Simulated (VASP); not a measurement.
Write the native input for VASP 6.6.1 that does the following.

```
Task                      : relaxation of the atoms
Functional                : rev-vdW-DF2
Potentials or basis       : VASP PAW PBE potentials, release 64 (Te_GW, Mg_GW)
Cutoff                    : 550 eV
k mesh                    : 7 × 7 × 4
Occupations               : gaussian, width 0.05 eV
Spin                      : no spin polarisation
Atoms held fixed (from 0) : [0]
Further INCAR settings    : ALGO = Normal; EDIFF = 1e-07; IBRION = 2; EDIFFG = -0.02; NSW = 60
```

The structure of MgTe lies in POSCAR:

```
MgTe
1.0
    4.2142942202      0.0000000000      0.0000000000
   -2.1071471101      3.6496858537      0.0000000000
    0.0000000000      0.0000000000      6.8621117800
Te Mg
2 2
Selective dynamics
Direct
    0.6729320000      0.3411820000      0.7564310000  F F F
    0.3357270000      0.6699630000      0.2527250000  T T T
    0.0001820000     -0.0059700000      0.0008910000  T T T
    0.0090230000      0.0057670000      0.5014470000  T T T
```

The cell comes from a database or a generator and needn't be the stable form of this composition.

The cell isn't the ideal one: atoms moved at random, drawn with an rms of 0.05 Å.

The input as run:

INCAR

```
SYSTEM = MgTe
  AGGAC = 0.0
  ALGO = Normal
  EDIFF = 1E-7
  EDIFFG = -0.02
  ENCUT = 550
  GGA = MK
  IBRION = 2
  ISIF = 2
  ISMEAR = 0
  LASPH = .TRUE.
  LCHARG = .FALSE.
  LREAL = .FALSE.
  LUSE_VDW = .TRUE.
  LWAVE = .FALSE.
  NELM = 60
  NSW = 60
  PARAM1 = 0.1234
  PARAM2 = 0.711357
  PREC = Accurate
  SIGMA = 0.05
  ZAB_VDW = -1.8867
```

KPOINTS

```
k-points
0
G
  7 7 4
  0 0 0
```

Potentials or basis: VASP PAW PBE potentials, release 64 (Te_GW, Mg_GW).

Command:

```bash
$ cat potpaw_PBE.64/Te_GW/POTCAR potpaw_PBE.64/Mg_GW/POTCAR > POTCAR
$ mpirun -np 1 vasp_std > vasp.out
```

It gave:

```
Energy gained by relaxing : 1.2 meV/atom
Ionic steps               : 8
Pressure after relaxing   : -0.3 GPa
Band gap on the k mesh    : 1.05 eV, indirect (least direct gap 1.86 eV)
```

Caveat: the PAW data sets were made with another functional, which shifts forces and pressure a little; spin-orbit coupling is left out, which moves the levels of the heavy elements; an odd mesh through Γ misses points on the zone boundary, where band edges often lie.

It took 12 min on 1 thread of AMD EPYC 7R13 Processor (Zen 3), on a shared host, peak memory 0.61 GiB.
